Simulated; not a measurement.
**Run times of several calculations on Mo3S4**

Cell: 14 atoms, space group R-3, a = 6.494 Å, b = 6.494 Å, c = 6.494 Å, α = 91.32°, β = 91.32°, γ = 91.32°.

All runs are DFT with the program on 1 thread of AMD EPYC 9R14 (Zen 4) (x86_64; 16 cores open to the job, memory cap 3.0 GiB, no GPU), a shared host.

Problem. Rank the runs by wall time, shortest first.
A. single point, PBE, gradients read without the response of the cores, 420 eV, 5×5×5 k-points, smearing 0.05 eV
B. single point, PBE with spin–orbit coupling, gradients read without the response of the cores, 420 eV, 5×5×5 k-points, smearing 0.05 eV
C. single point, r2SCAN, gradients read without the response of the cores, 500 eV, 5×5×5 k-points, smearing 0.05 eV

Solution. A (23 s, 0.72 GiB), C (43 s, 1.2 GiB), B (3.6 min, 1.9 GiB).
